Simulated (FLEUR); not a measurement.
FeO2:

```
Fe O
1.0
     1.49585    0.86363    4.92114
    -1.49585    0.86363    4.92114
     0.00000   -1.72726    4.92114
Fe O
1 2
Direct
  0.50000 0.50000 0.50000
  0.23208 0.23208 0.23208
  0.76792 0.76792 0.76792
```

The cell comes from a database or a generator and needn't be the stable form of this composition.

Base run:

```yaml
Program: FLEUR MaX-R8.1 (later development tree)
Functional: PBEsol
Potentials_or_basis: all-electron
Basis: FLAPW
Kmax: 5.05 1/bohr
k_mesh: 8 × 8 × 8
Occupations: fermi-dirac, width 0.05 eV
Spin: collinear spin, ferromagnetic start
Starting_moments: "[3.0, 0.0, 0.0] μB"
Hubbard_terms: Fe d U = 4 eV
```

Its results: band gap on the k mesh none (metal or under the smearing width); net moment 4.00 μB per cell; site moments Fe +3.75; O +0.05 μB.

Task: The run is repeated on the same cell with these changes: hubbard terms from Fe d U = 4 eV to Fe d U = 0.0 eV. What comes out?

Result: Band gap on the k mesh none (metal or under the smearing width); net moment 2.00 μB per cell; site moments Fe +1.86; O +0.03 μB.

Caveats: a cell with one magnetic atom can't hold antiferromagnetic order, which such compounds often take.

Of two timed runs behind this (PBEsol+U single point; inputs of 3 atoms), the shorter took 5.4 min of wall time and the longer 8.1 min, on one thread of Arm Neoverse V1. Launch command: `inpgen -f crystal.txt -profile fastHighL; fleur_MPI`. The hosts were shared, so the times are rough.
